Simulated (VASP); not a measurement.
# CuO (Tenorite) (C2/c) in VASP: further runs

Runs on CuO (Tenorite). Level: PBEsol. Tasks: single point.

All numbers are computed with VASP 6.6.1; they aren't measurements. Logs are shortened: lines on timing, memory, paths and dates and some standing lists are left out, and cuts for length are marked.

### 1 The crystal as given

It takes space group C2/c (No. 15, monoclinic). The conventional cell has a = 4.791 Å, b = 3.501 Å, c = 5.246 Å, α = 90.00°, β = 99.54°, γ = 90.00°. Around Cu (site symmetry -1) lie 4 O at 2.00 to 2.01 Å. Around O (site symmetry 2) lie 4 Cu at 2.00 to 2.01 Å.

### 2 Single point, PBEsol

INCAR reads:

```
PREC     = Accurate       # precision mode
ENCUT    = 520            # plane-wave cutoff, eV
EDIFF    = 1E-7           # SCF threshold, eV
ISMEAR   = 0              # smearing method
SIGMA    = 0.1            # smearing width, eV
LREAL    = F              # projectors in reciprocal space
LASPH    = T              # aspherical terms in the spheres
NELM     = 100            # most SCF steps
ALGO     = Fast           # electronic algorithm
ISIF     = 2              # what is computed and relaxed
LWAVE    = F              # write WAVECAR
LCHARG   = T              # write CHGCAR
GGA      = PS             # functional
LELF     = T              # ELF
LVHAR    = T            
NBANDS   = 25             # bands
```

KPOINTS reads:

```
Automatic mesh
0
Gamma
  10 10 6
```

POSCAR reads:

```
CuO
1.0
    2.3952655418     -1.7503332501      0.0000000000
    2.3952655418      1.7503332501      0.0000000000
   -0.8694184378      0.0000000000      5.1732355727
Cu O
2 2
Direct
    0.0000000000      0.5000000000      0.0000000000
    0.5000000000      0.0000000000      0.5000000000
    0.5816000000      0.4184000000      0.2500000000
    0.4184000000      0.5816000000      0.7500000000
```

Potentials or basis: VASP PAW PBE potentials, release 64 (Cu, O).

Launch:

```sh
cat potpaw_PBE.64/Cu/POTCAR potpaw_PBE.64/O/POTCAR > POTCAR
mpirun -np 1 vasp_std > vasp.out
```

OUTCAR:

```text
PREC = Accurate
   ENCUT = 520
   EDIFF = 1E-7
   ISMEAR = 0
   LREAL = F
   LASPH = T
   NELM = 100
   ISIF = 2
   GGA = PS

 ion  position               nearest neighbor table
   1  0.000  0.500  0.000-   3 2.00   4 2.00   4 2.01   3 2.01
   2  0.500  0.000  0.500-   4 2.00   3 2.00   4 2.01   3 2.01
   3  0.582  0.418  0.250-   2 2.00   1 2.00   2 2.01   1 2.01
   4  0.418  0.582  0.750-   1 2.00   2 2.00   2 2.01   1 2.01

  LATTYP: Found a base centered monoclinic cell.
 ALAT       =     4.7905310836
 B/A-ratio  =     0.7307470590
 C/A-ratio  =     1.0950319242
 COS(beta)  =    -0.1657365915

  Lattice vectors:

 A1 = (   2.3952655418,  -1.7503332501,   0.0000000000)
 A2 = (   2.3952655418,   1.7503332501,   0.0000000000)
 A3 = (  -0.8694184378,   0.0000000000,   5.1732355727)

Analysis of symmetry for initial positions (statically):
=====================================================================
 Subroutine PRICEL returns:
 Original cell was already a primitive cell.

 Routine SETGRP: Setting up the symmetry group for a
 base centered monoclinic supercell.

 Subroutine GETGRP returns: Found  4 space group operations
 (whereof  2 operations were pure point group operations)
 out of a pool of  4 trial point group operations.

The static configuration has the point symmetry S_2 .
 The point group associated with its full space group is C_2h.

Analysis of symmetry for dynamics (positions and initial velocities):
=====================================================================
 Subroutine PRICEL returns:
 Original cell was already a primitive cell.

 Routine SETGRP: Setting up the symmetry group for a
 base centered monoclinic supercell.

 Subroutine GETGRP returns: Found  4 space group operations
 (whereof  2 operations were pure point group operations)
 out of a pool of  4 trial point group operations.

The dynamic configuration has the point symmetry S_2 .
 The point group associated with its full space group is C_2h.

 Subroutine INISYM returns: Found  4 space group operations
 (whereof  2 operations are pure point group operations),
 and found     1 'primitive' translations

----------------------------------------------------------------------------------------

                                     Primitive cell

  volume of cell :      43.3777

  direct lattice vectors                    reciprocal lattice vectors
     2.395265542 -1.750333250  0.000000000     0.208745123 -0.285659888  0.035081886
     2.395265542  1.750333250  0.000000000     0.208745123  0.285659888  0.035081886
    -0.869418438  0.000000000  5.173235573     0.000000000  0.000000000  0.193302622

  length of vectors
     2.966641789  2.966641789  5.245784470     0.355537391  0.355537391  0.193302622

  position of ions in fractional coordinates (direct lattice)
     0.000000000  0.500000000  0.000000000
     0.500000000  0.000000000  0.500000000
     0.581600000  0.418400000  0.250000000
     0.418400000  0.581600000  0.750000000

  ion indices of the primitive-cell ions
   primitive index   ion index
                 1           1
                 2           2
                 3           3
                 4           4

----------------------------------------------------------------------------------------

 KPOINTS: Automatic mesh

Automatic generation of k-mesh.
 Grid dimensions read from file:
 generate k-points for:   10   10    6

 Generating k-lattice:

  Cartesian coordinates                     Fractional coordinates (reciprocal lattice)
     0.020874512 -0.028565989  0.003508189     0.100000000  0.000000000  0.000000000
     0.020874512  0.028565989  0.003508189     0.000000000  0.100000000  0.000000000
     0.000000000  0.000000000  0.032217104     0.000000000  0.000000000  0.166666667

  Length of vectors
     0.035553739  0.035553739  0.032217104

  Shift w.r.t. Gamma in fractional coordinates (k-lattice)
     0.000000000  0.000000000  0.000000000

 Subroutine IBZKPT returns following result:
 ===========================================

 Found    172 irreducible k-points:

 Following reciprocal coordinates:
            Coordinates               Weight
  0.000000  0.000000  0.000000      1.000000
  0.100000  0.000000 -0.000000      4.000000
  0.200000  0.000000 -0.000000      4.000000
  0.300000  0.000000  0.000000      4.000000
  0.400000  0.000000 -0.000000      4.000000
  0.500000  0.000000 -0.000000      2.000000
[... 16 lines left out ...]
  0.300000  0.300000  0.000000      2.000000
  0.400000  0.300000  0.000000      4.000000
 [... further k-points ...]
   k-points           NKPTS =    172   k-points in BZ     NKDIM =    172   number of bands    NBANDS=     25
   number of dos      NEDOS =    301   number of ions     NIONS =      4
   total plane-waves  NPLWV =  23040
   dimension x,y,z NGX =    24 NGY =   24 NGZ =   40
   dimension x,y,z NGXF=    48 NGYF=   48 NGZF=   80
   ions per type =               2   2
   NGX,Y,Z   is equivalent  to a cutoff of  13.45, 13.45, 12.68 a.u.
   NGXF,Y,Z  is equivalent  to a cutoff of  26.90, 26.90, 25.35 a.u.
 SYSTEM =  unknown system
   PREC   = accura    normal or accurate (medium, high low for compatibility)
   ISTART =      0    job   : 0-new  1-cont  2-samecut
   ICHARG =      2    charge: 1-file 2-atom 10-const
   ISPIN  =      1    spin polarized calculation?
   LNONCOLLINEAR =      F non collinear calculations
   LSORBIT =      F    spin-orbit coupling
   LASPH  =      T    aspherical Exc in radial PAW
   ENCUT  =  520.0 eV  38.22 Ry    6.18 a.u.   5.52  5.52  9.75*2*pi/ulx,y,z
   NELM   =    100;   NELMIN=  2; NELMDL= -5     # of ELM steps
   EDIFF  = 0.1E-06   stopping-criterion for ELM
   LREAL  =      F    real-space projection
   EDIFFG = 0.1E-05   stopping-criterion for IOM
   NSW    =      0    number of steps for IOM
   IBRION =     -1    ionic relax: 0-MD 1-quasi-New 2-CG
   NFREE  =      0    steps in history (QN), initial steepest desc. (CG)
   ISIF   =      2    stress and relaxation
   ISYM   =      2    0-nonsym 1-usesym 2-fastsym
   POTIM  = 0.5000    time-step for ionic-motion
   TEBEG  =    0.0;   TEEND  =   0.0 temperature during run
   PSTRESS=    0.0 pullay stress
   NELECT =      34.0000    total number of electrons
   NUPDOWN=      -1.0000    fix difference up-down
   EMIN   =  10.00;   EMAX   =-10.00  energy-range for DOS
   EFERMI =   0.00;   METHOD = LEGACY
   ISMEAR =     0;   SIGMA  =   0.10  broadening in eV -4-tet -1-fermi 0-gaus
   EFERMI_NEDOS =   21; number of points for ismear=-14 and -15
   IALGO  =     68    algorithm
   IMIX   =      4    mixing-type and parameters
     AMIX     =   0.40;   BMIX     =  1.00
     AMIX_MAG =   1.60;   BMIX_MAG =  1.00
  volume/ion in A,a.u.               =      10.84        73.18
  Fermi-wavevector in a.u.,A,eV,Ry     =   1.509427  2.852404 30.999123  2.278371
  Thomas-Fermi vector in A             =   2.619751
   LORBIT       =      0    0 simple, 1 ext, 2 COOP (PROOUT), +10 PAW based schemes
   GGA     = PS    functional components
   LHFCALC =     F    Hartree Fock is set to
   AEXX    =    0.0000 exact exchange contribution
   IVDW    =     0    specifies the selected vdW correction
   LEPSILON=     F    determine dielectric tensor
   LRPA    =     F    only Hartree local field effects (RPA)
 non-spin polarized calculation
 RMM-DIIS sequential band-by-band and
 Gauss-broadening in eV      SIGMA  =   0.10
  energy-cutoff  :      520.00
  volume of cell :       43.38
 maximum number of plane-waves:      1186
 NGX is ok and might be reduce to    24
   NGX = 11   NGY = 11   NGZ = 19

 number of electron      34.0000005 magnetization

 Free energy of the ion-electron system (eV)
  ---------------------------------------------------
  ext. energy  EPLUGINS =         0.00000000
  ---------------------------------------------------
  free energy    TOTEN  =       -21.22011687 eV

  energy without entropy =      -21.20771896  energy(sigma->0) =      -21.21391791

 E-fermi :   4.6583     XC(G=0): -11.8017

 val. band max:        4.6548982120   @ k =   0.3000   0.2000   0.1667
 cond. band min:       4.6592549640   @ k =  -0.1000   0.1000   0.5000
 fundamental gap:      0.0043567520
 Fermi energy:         4.6582996043

 k-point     1 :       0.0000    0.0000    0.0000
  band No.  band energies     occupation
      1     -14.5900      2.00000
      2     -13.4120      2.00000
      3      -2.8978      2.00000
      4      -0.4407      2.00000
      5      -0.0562      2.00000
      6       1.6580      2.00000
[... 17 lines left out ...]
     24      20.5997      0.00000
     25      20.9003      0.00000

 k-point     2 :       0.1000    0.0000   -0.0000
  band No.  band energies     occupation
      1     -14.5301      2.00000
      2     -13.3918      2.00000
      3      -2.7937      2.00000
      4      -0.4552      2.00000
      5      -0.0823      2.00000
      6       0.9424      2.00000
[... 17 lines left out ...]
     24      20.0083      0.00000
     25      20.9821      0.00000

 k-point     3 :       0.2000    0.0000   -0.0000
  band No.  band energies     occupation
      1     -14.3675      2.00000
      2     -13.3383      2.00000
      3      -2.5144      2.00000
      4      -0.5074      2.00000
      5      -0.2189      2.00000
      6      -0.0079      2.00000
[... 17 lines left out ...]
     24      19.2066      0.00000
     25      21.1777      0.00000

 k-point     4 :       0.3000    0.0000    0.0000
  band No.  band energies     occupation
      1     -14.1542      2.00000
      2     -13.2713      2.00000
      3      -2.1607      2.00000
      4      -1.1027      2.00000
      5      -0.5703      2.00000
      6      -0.0911      2.00000
[... 17 lines left out ...]
     24      18.1047      0.00000
     25      20.1086      0.00000

 k-point     5 :       0.4000    0.0000   -0.0000
  band No.  band energies     occupation
      1     -13.9700      2.00000
      2     -13.2168      2.00000
      3      -1.8927      2.00000
      4      -1.7530      2.00000
      5      -0.5898      2.00000
      6      -0.0785      2.00000
[... 17 lines left out ...]
     24      17.1676      0.00000
     25      19.7834      0.00000

 k-point     6 :       0.5000    0.0000   -0.0000
  band No.  band energies     occupation
      1     -13.8963      2.00000
      2     -13.1960      2.00000
      3      -2.0211      2.00000
      4      -1.7600      2.00000
      5      -0.5814      2.00000
      6      -0.0696      2.00000
[... 17 lines left out ...]
     24      16.7704      0.00000
     25      19.6406      0.00000
[... 393 lines left out ...]
 k-point    21 :      -0.3000    0.2000    0.0000
  band No.  band energies     occupation
      1     -13.9136      2.00000
      2     -13.1945      2.00000
      3      -1.7494      2.00000
      4      -1.1965      2.00000
      5      -0.6315      2.00000
      6      -0.2884      2.00000
[... 17 lines left out ...]
     24      17.2915      0.00000
     25      17.7733      0.00000

 k-point    22 :      -0.2000    0.2000    0.0000
  band No.  band energies     occupation
      1     -14.1051      2.00000
      2     -13.2481      2.00000
      3      -2.0666      2.00000
      4      -0.6468      2.00000
      5      -0.6037      2.00000
      6      -0.2778      2.00000
[... 17 lines left out ...]
     24      17.9065      0.00000
     25      18.0088      0.00000

 k-point    23 :       0.3000    0.3000    0.0000
  band No.  band energies     occupation
      1     -13.8883      2.00000
      2     -13.2189      2.00000
      3      -1.6333      2.00000
      4      -1.1909      2.00000
      5      -0.2229      2.00000
      6      -0.1794      2.00000
[... 17 lines left out ...]
     24      18.6091      0.00000
     25      19.4027      0.00000

 k-point    24 :       0.4000    0.3000    0.0000
  band No.  band energies     occupation
      1     -13.7240      2.00000
      2     -13.1742      2.00000
      3      -1.6417      2.00000
      4      -1.3585      2.00000
      5      -0.3872      2.00000
      6      -0.2452      2.00000
[... 17 lines left out ...]
     24      17.4241      0.00000
     25      18.5701      0.00000

 [... further k-points ...]
[... 5 lines left out ...]
  --------------------------------------------------------------------------------------
  -------------------------------------------------------------------------------------
  Total       -3.5469001     -2.1180906     -4.2272530      0.0000000      0.0000000      0.2213057
  in kB     -131.0065109    -78.2327242   -156.1356809      0.0000000      0.0000000      8.1740358
  external PRESSURE =    -121.7916387 kB  Pullay stress =       0.0000000 kB

 VOLUME and BASIS-vectors are now :
 -----------------------------------------------------------------------------
  energy-cutoff  :      520.00
  volume of cell :       43.38
      direct lattice vectors                 reciprocal lattice vectors
     2.395265542 -1.750333250  0.000000000     0.208745123 -0.285659888  0.035081886
     2.395265542  1.750333250  0.000000000     0.208745123  0.285659888  0.035081886
    -0.869418438  0.000000000  5.173235573     0.000000000  0.000000000  0.193302622

 POSITION                                       TOTAL-FORCE (eV/Angst)
 -----------------------------------------------------------------------------------
      1.19763      0.87517      0.00000         0.000000     -0.000000     -0.000000
      0.76292     -0.87517      2.58662         0.000000     -0.000000     -0.000000
      2.17791     -0.28565      1.29331         0.000000      0.510469      0.000000
      1.74320      0.28565      3.87993        -0.000000     -0.510469     -0.000000
 -----------------------------------------------------------------------------------
    total drift:                                0.000000      0.000000     -0.000000

  FREE ENERGIE OF THE ION-ELECTRON SYSTEM (eV)
  ---------------------------------------------------
  free  energy   TOTEN  =       -21.2201168660 eV

  energy  without entropy=      -21.2077189569  energy(sigma->0) =      -21.21391791
```

It took 1.7 min on 1 thread of Intel Xeon Platinum 8559C (Emerald Rapids), shared host; peak memory 0.27 GiB.

Results:

```
Free energy            : -21.2201 eV
Pressure               : -12.2 GPa
Largest force          : 0.510 eV/Å
Band gap on the k mesh : none (metal or under the smearing width)
```

Forces in eV/Å, atoms in the order of the input:
```
Cu   0.000  0.000  0.000
Cu   0.000  0.000  0.000
O    0.000  0.510  0.000
O    0.000 -0.510  0.000
```

Stress tensor (GPa, compression positive):
```
-13.10   0.00   0.82
  0.00  -7.82   0.00
  0.82   0.00 -15.61
```

Levels at points of the mesh, in eV from the Fermi level:
```csv
k point,band 13,band 14,band 15,band 16,band 17,band 18,band 19,band 20,band 21,band 22
"(0.00, 0.00, 0.00)",-2.16,-2.01,-1.96,-1.51,0.21,0.88,1.45,5.84,7.72,12.97
"(0.50, 0.00, 0.00)",-1.86,-1.44,-1.34,-1.29,-0.01,0.26,4.79,5.94,6.61,10.66
"(0.50, 0.50, 0.00)",-1.94,-1.93,-1.62,-1.11,-0.59,1.00,3.42,6.76,8.33,9.45
"(0.00, 0.00, 0.50)",-2.02,-2.02,-1.35,-1.35,0.24,0.24,3.65,3.65,11.28,11.28
"(0.50, 0.00, 0.50)",-2.00,-1.95,-1.61,-1.45,-0.10,0.70,5.02,6.20,7.80,8.03
"(0.50, 0.50, 0.50)",-1.49,-1.49,-1.18,-1.18,-0.43,-0.43,5.18,5.18,8.56,8.56
```

Caveat: the PAW data sets were made with another functional, which shifts forces and pressure a little; the run has no spin polarisation; semilocal functionals often make such compounds metallic where correlation or magnetic order opens a gap, which also shifts bond lengths. With open d or f shells a metallic result of PBEsol can be an artefact of self-interaction; +U or a hybrid may open a gap.

[end of part 1 of 2]
